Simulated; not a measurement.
## Spin–orbit splittings in TiPt

```
Ti Pt
1.0
     3.19200    0.00000    0.00000
     0.00000    3.19200    0.00000
     0.00000    0.00000    3.19200
Ti Pt
1 1
Cartesian
  1.5960 1.5960 1.5960
  0.0000 0.0000 0.0000
```

Atoms are numbered in the order listed.

The cell is COD entry 1523470, as deposited and not checked against the literature; nothing was relaxed.

All numbers are computed: DFT, PBE, all-electron LAPW, scalar-relativistic; DFT, PBE, all-electron LAPW, Dirac equation with spin-orbit coupling.

Numerical set-up: a Γ-centred 10×10×10 k mesh, Fermi–Dirac smearing of 0.05 eV, basis error target 0.5 meV/atom, no spin polarisation.

Levels between -8 and 2 eV, each run counted from its own valence-band top where it has a gap, else its Fermi level. Scalar levels are listed once for both spins; with the coupling every spinor state is counted. Levels near the edges of the range can cross them.

Question: At Γ (0.000, 0.000, 0.000) the scalar-relativistic levels are -5.53 (×2), -2.93 (×3), 0.64 (×2). What are they with spin–orbit coupling?

Answer: -5.68 (×4), -3.17 (×4), -2.49 (×2), 0.65 (×4).

Question: At X (0.000, 0.500, 0.000) the scalar-relativistic levels are -5.97, -4.53, -3.78, -3.33 (×2), -2.38, -1.00, -0.69, 0.17 (×2), 1.33. What are they with spin–orbit coupling?

Answer: -6.04 (×2), -4.81 (×2), -3.85 (×2), -3.74 (×2), -3.13 (×2), -2.22 (×2), -1.00 (×2), -0.62 (×2), 0.08 (×2), 0.24 (×2), 1.34 (×2).

Question: At R (0.500, 0.500, 0.500) the scalar-relativistic levels are -4.66 (×3), -1.92 (×3), -1.39 (×2). What are they with spin–orbit coupling?

Answer: -5.02 (×4), -4.34 (×2), -2.42 (×2), -1.74 (×4), -1.36 (×4).

Of two timed runs behind this (inputs of 2 atoms), the shorter needed 18 s of wall time and the longer 6.4 min, on one thread of Arm Neoverse V1 (where recorded). Launch command: `dft run input.yaml --threads 1 --pin off --max-ram 2048MiB --backend cpu --events-out ev --progress --plain --runs-dir out`. Some hosts were shared, and the program was a development build.
